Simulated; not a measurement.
Simulated. Plane-wave DFT: an element X is put into a periodic supercell of the crystal below and the atoms relax. X is one of the candidates, and is told by the neutral defect's formation energy over the elements (uncorrected), its moments where the run had spin, and its relaxed neighbours, eight at most.

```
cell
1.0
     0.0000    3.3100    3.3100
     3.3100    0.0000    3.3100
     3.3100    3.3100    0.0000
Cd Te
1 1
Direct
  0.0000 0.0000 0.0000
  0.2500 0.2500 0.2500
```

host atoms in supercell: 54
functional: PBE
wave cutoff: 420 eV
k mesh: 2, 2, 2
k shift: 0, 0, 0 mesh steps
gaussian smearing: 0.02 eV
start displacement: 0 angstrom
electrons started on: no chosen atoms
candidate elements: H, C, Mg, S, Sr, Bi
found formation energy: -0.824 eV
found largest move from host sites: 0.038 angstrom

```
supercell vector  supercell times a (host cell vectors)  supercell times b (host cell vectors)  supercell times c (host cell vectors)
               A                                     -3                                      0                                      0
               B                                      0                                      0                                     -3
               C                                      0                                     -3                                      0
```

```json
{"change element": "X", "change kind": "on Cd", "change place a (host cell vectors)": "-2", "change place b (host cell vectors)": "-2", "change place c (host cell vectors)": "-2"}
```

```
found neighbour element  found neighbour distance (angstrom)
                     Te                                2.828
                     Te                                2.828
                     Te                                2.828
                     Te                                2.828
```

**Question.** Which element is X?

**Answer.** Mg.

Caveats: the atoms kept the symmetry of the start, so a distorted state could lie lower; the supercell is small.

Time and hardware: 4 timed runs behind this (inputs of 2 to 54 atoms) needed 1.4 s to 2.8 min of wall time each, on 8 threads of Arm Neoverse V2. Among them: PBE cell relaxation (2 atoms), 1.7 s; PBE single point (54 atoms), 37 s; PBE relaxation (54 atoms), 2.8 min. Launch command: `dft run input.yaml --threads 8 --pin off --max-ram 16384MiB --backend cpu --events-out ev --progress --plain --runs-dir out`. Each time covers all that its run computed. The machines were shared, and the program was a development build.
